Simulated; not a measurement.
# CuPd (Skaergaardite) (Pm-3m): reference runs, part 2 of 2

Earlier steps stand in the parts before.

### 4 Single point, PBEsol, 12.54 Å³/atom (volume scaled by 0.94)

input.yaml

```yaml
crystal:
  lattice:
    - [2.9270032928, 0.0, 0.0]
    - [0.0, 2.9270032928, 0.0]
    - [0.0, 0.0, 2.9270032928]
  atoms:
    - { symbol: Pd, position: [0.5, 0.5, 0.5] }
    - { symbol: Cu, position: [0.0, 0.0, 0.0] }
hamiltonian:
  xc: pbesol
  pseudopotentials: { kind: paw }
kpoints:
  mp_grid: { grid: [9, 9, 9] }
scf:
  occupations: { method: fermi_dirac, width: 0.05 }
output:
  forces: true
  stress: true
  eigenvalues: true
```

Started as:

```
$ dft run input.yaml --threads 2 --pin off --max-ram 5632MiB --backend cpu --events-out ev --progress --plain --runs-dir out
```

Wall time 0.51 s (2 threads of Intel Xeon 6975P-C (Granite Rapids), shared host); peak memory 0.36 GiB.

The run converged. Its results:

```yaml
Free_energy: -13495.6161 eV
Pressure: 7.2 GPa
Band_gap_on_the_k_mesh: none (metal or under the smearing width)
```

Caveat: the PAW data sets come from PBE, with cores solved anew for the run's functional, which leaves a small shift of forces and pressure.

### 5 Single point, PBEsol, 12.81 Å³/atom (volume scaled by 0.96)

input.yaml: that of step 4 with these lines changed.

```diff
@@ -2,5 +2,5 @@
   lattice:
-    - [2.9270032928, 0.0, 0.0]
-    - [0.0, 2.9270032928, 0.0]
-    - [0.0, 0.0, 2.9270032928]
+    - [2.9476166712, 0.0, 0.0]
+    - [0.0, 2.9476166712, 0.0]
+    - [0.0, 0.0, 2.9476166712]
   atoms:
```

Started as:

```
$ dft run input.yaml --threads 2 --pin off --max-ram 5632MiB --backend cpu --events-out ev --progress --plain --runs-dir out
```

It took 0.53 s on 2 threads of Intel Xeon 6975P-C (Granite Rapids), shared host; peak memory 0.36 GiB.

The run converged. Its results:

```yaml
Free_energy: -13495.6326 eV
Pressure: 2.8 GPa
Band_gap_on_the_k_mesh: none (metal or under the smearing width)
```

Caveat: the PAW data sets come from PBE, with cores solved anew for the run's functional, which leaves a small shift of forces and pressure.

### 6 Single point, PBEsol, 13.07 Å³/atom (volume scaled by 0.98)

input.yaml: that of step 5 with these lines changed.

```diff
@@ -2,5 +2,5 @@
   lattice:
-    - [2.9476166712, 0.0, 0.0]
-    - [0.0, 2.9476166712, 0.0]
-    - [0.0, 0.0, 2.9476166712]
+    - [2.9679457045, 0.0, 0.0]
+    - [0.0, 2.9679457045, 0.0]
+    - [0.0, 0.0, 2.9679457045]
   atoms:
```

Potentials or basis: built-in PAW.

Started as:

```
$ dft run input.yaml --threads 2 --pin off --max-ram 5632MiB --backend cpu --events-out ev --progress --plain --runs-dir out
```

Wall time 0.54 s (2 threads of Intel Xeon 6975P-C (Granite Rapids), shared host); peak memory 0.36 GiB.

It converged, with:

```
Free energy            : -13495.6353 eV
Pressure               : -1.1 GPa
Band gap on the k mesh : none (metal or under the smearing width)
```

Caveat: the PAW data sets come from PBE, with cores solved anew for the run's functional, which leaves a small shift of forces and pressure.

### 7 Single point, PBEsol, 13.34 Å³/atom

input.yaml: that of step 6 with these lines changed.

```diff
@@ -2,5 +2,5 @@
   lattice:
-    - [2.9679457045, 0.0, 0.0]
-    - [0.0, 2.9679457045, 0.0]
-    - [0.0, 0.0, 2.9679457045]
+    - [2.988, 0.0, 0.0]
+    - [0.0, 2.988, 0.0]
+    - [0.0, 0.0, 2.988]
   atoms:
```

Started as:

```
$ dft run input.yaml --threads 2 --pin off --max-ram 5632MiB --backend cpu --events-out ev --progress --plain --runs-dir out
```

It took 0.52 s on 2 threads of Intel Xeon 6975P-C (Granite Rapids), shared host; peak memory 0.36 GiB.

The run converged. Its results:

| Item | Value |
| --- | --- |
| Free energy | -13495.6258 eV |
| Pressure | -4.5 GPa |
| Band gap on the k mesh | none (metal or under the smearing width) |

Caveat: the PAW data sets come from PBE, with cores solved anew for the run's functional, which leaves a small shift of forces and pressure.

### 8 Single point, PBEsol, 13.61 Å³/atom (volume scaled by 1.02)

input.yaml: that of step 7 with these lines changed.

```diff
@@ -2,5 +2,5 @@
   lattice:
-    - [2.988, 0.0, 0.0]
-    - [0.0, 2.988, 0.0]
-    - [0.0, 0.0, 2.988]
+    - [3.0077886562, 0.0, 0.0]
+    - [0.0, 3.0077886562, 0.0]
+    - [0.0, 0.0, 3.0077886562]
   atoms:
@@ -19 +19,5 @@
   eigenvalues: true
+  write_density: true
+  write_potential: true
+  elf: true
+  volumetric_format: npy
```

Started as:

```
$ dft run input.yaml --threads 2 --pin off --max-ram 5632MiB --backend cpu --events-out ev --progress --plain --runs-dir out
```

Run time: 0.7 s. Hardware: 2 threads of Intel Xeon 6975P-C (Granite Rapids), shared host; peak memory 0.37 GiB.

Results (log left out):

- Free energy: -13495.6056 eV
- Pressure: -7.5 GPa
- Band gap on the k mesh: none (metal or under the smearing width)

Caveat: the PAW data sets come from PBE, with cores solved anew for the run's functional, which leaves a small shift of forces and pressure.

### 9 Single point, PBEsol, 13.87 Å³/atom (volume scaled by 1.04)

input.yaml

```yaml
crystal:
  lattice:
    - [3.0273202986, 0.0, 0.0]
    - [0.0, 3.0273202986, 0.0]
    - [0.0, 0.0, 3.0273202986]
  atoms:
    - { symbol: Pd, position: [0.5, 0.5, 0.5] }
    - { symbol: Cu, position: [0.0, 0.0, 0.0] }
hamiltonian:
  xc: pbesol
  pseudopotentials: { kind: paw }
kpoints:
  mp_grid: { grid: [9, 9, 9] }
scf:
  occupations: { method: fermi_dirac, width: 0.05 }
output:
  forces: true
  stress: true
  eigenvalues: true
```

Potentials or basis: built-in PAW.

Started as:

```
$ dft run input.yaml --threads 2 --pin off --max-ram 5632MiB --backend cpu --events-out ev --progress --plain --runs-dir out
```

Run time: 0.57 s. Hardware: 2 threads of Intel Xeon 6975P-C (Granite Rapids), shared host; peak memory 0.36 GiB.

The run converged. Its results:

| Item | Value |
| --- | --- |
| Free energy | -13495.5760 eV |
| Pressure | -10.2 GPa |
| Band gap on the k mesh | none (metal or under the smearing width) |

Caveat: the PAW data sets come from PBE, with cores solved anew for the run's functional, which leaves a small shift of forces and pressure.

### 10 Single point, PBEsol, 14.14 Å³/atom (volume scaled by 1.06)

input.yaml: that of step 9 with these lines changed.

```diff
@@ -2,5 +2,5 @@
   lattice:
-    - [3.0273202986, 0.0, 0.0]
-    - [0.0, 3.0273202986, 0.0]
-    - [0.0, 0.0, 3.0273202986]
+    - [3.0466031134, 0.0, 0.0]
+    - [0.0, 3.0466031134, 0.0]
+    - [0.0, 0.0, 3.0466031134]
   atoms:
```

Started as:

```
$ dft run input.yaml --threads 2 --pin off --max-ram 5632MiB --backend cpu --events-out ev --progress --plain --runs-dir out
```

Run time: 0.57 s. Hardware: 2 threads of Intel Xeon 6975P-C (Granite Rapids), shared host; peak memory 0.37 GiB.

The run converged. Its results:

| Item | Value |
| --- | --- |
| Free energy | -13495.5381 eV |
| Pressure | -12.5 GPa |
| Band gap on the k mesh | none (metal or under the smearing width) |

Caveat: the PAW data sets come from PBE, with cores solved anew for the run's functional, which leaves a small shift of forces and pressure.

### 11 Equation of state, PBEsol

This step only gathers the single runs of the series.

What came out:

| Item | Value |
| --- | --- |
| Equilibrium volume | 12.99 Å³/atom |
| Bulk modulus | 185 GPa |
| Pressure derivative of the bulk modulus | 5.3 |

Energy against volume, from the lowest point:
| volume (Å³/atom) | energy (meV/atom) |
| --- | --- |
| 12.538 | 9.60 |
| 12.805 | 1.33 |
| 13.072 | 0.00 |
| 13.339 | 4.75 |
| 13.605 | 14.85 |
| 13.872 | 29.67 |
| 14.139 | 48.60 |

### 12 Overview

| task | cell | gap on the mesh (eV) | pressure (GPa) |
| --- | --- | --- | --- |
| single point | as given | none | -4.5 |
| single point | atoms moved at random, drawn with an rms of 0.05 Å | none | -4.3 |
| equation of state | as given | - | - |

Alike in all rows: level PBEsol; potentials or basis built-in PAW; no spin polarisation; k mesh 9 × 9 × 9; cutoff (eV) 420; smearing fermi-dirac 0.05 eV.

Caveats: the PAW data sets come from PBE, with cores solved anew for the run's functional, which leaves a small shift of forces and pressure (some runs).

Absolute energies hang on the potentials; compare differences alone.
